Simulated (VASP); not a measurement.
The numbers below are computed, except where a source is named.
# Density of states at the Fermi level: plain input against converged settings

Plain means here: program defaults, k points 0.5 per Å apart. The error is the difference from a run with the tightest settings of the same material. Wanted: states at the Fermi level within 5 %; Fermi level on the dense mesh within 0.02 eV.

| Material | Functional | States at the Fermi level: error | Fermi level on the dense mesh: error (eV) | Worst error over its tolerance |
|---|---|---|---|---|
| Be (P6_3/mmc) | PBE | 195 % | 0.419 | 39 |
| Rb (Im-3m) | PBE | 191 % | 0.015 | 38 |
| PdIn (Pm-3m) | PBE | 103 % | 0.301 | 21 |
| Ag (Fm-3m) | PBE | 208 % | 0.208 | 42 |
| Mo (Im-3m) | PBE | 23 % | 0.090 | 4.6 |
| Mg (P6_3/mmc) | LDA | 39 % | 0.074 | 7.8 |

6 of the 6 plain inputs miss the tolerance; the largest miss is Ag (Fm-3m), at 42 times it.

Wall-clock times: PBE relaxation (5 runs), 5.6 to 14 min each; LDA relaxation (2 atoms), 15 min. They ran on 2 MPI ranks of various AMD EPYC and Intel Xeon processors. Each time covers all that its run computed. The hosts were shared, so the times are rough.
